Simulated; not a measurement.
Space group P6/mmm (No. 191). a = 5.601 Å, b = 5.601 Å, c = 4.598 Å, α = 90.00°, β = 90.00°, γ = 120.00°
```
atom site symmetry x y z
  Sr    1a     6/mmm  0.0000  0.0000  0.0000
  Ag    2c      -6m2  0.3333  0.6667  0.0000
  Ag    3g mmm  0.5000  0.0000  0.5000
```

Equation of state of this SrAg5 structure (not necessarily the ground state), with shape and atoms relaxed at each volume where symmetry leaves them free. It has no gap at any of these volumes. Level of theory: DFT PBEsol, scalar-relativistic, plane waves, PAW.

Settings: cutoff 420 eV, Γ-centred mesh 6×6×8 on the computed 6-atom cell, Gaussian smearing of 0.10 eV; no spin polarisation.

| V (Å³/atom) | E − E(largest V) (meV/atom) | P (GPa) |
| --- | --- | --- |
| 18.324 | 52.52 | 13.75 |
| 18.948 | 8.03 | 9.26 |
| 19.573 | -20.57 | 5.58 |
| 20.198 | -36.13 | 2.52 |
| 20.822 | -40.83 | -0.01 |
| 21.447 | -36.52 | -2.10 |
| 22.072 | -24.79 | -3.83 |
| 22.905 | 0.00 | -5.63 |

Task: Fit a third-order Birch–Murnaghan equation to E(V).

Result: V0 = 20.82 Å³/atom, B0 = 76 GPa, B0' = 5.4.

Cost: 8 runs of about 8 core-minutes in all, on Arm Neoverse V1 (shared hosts).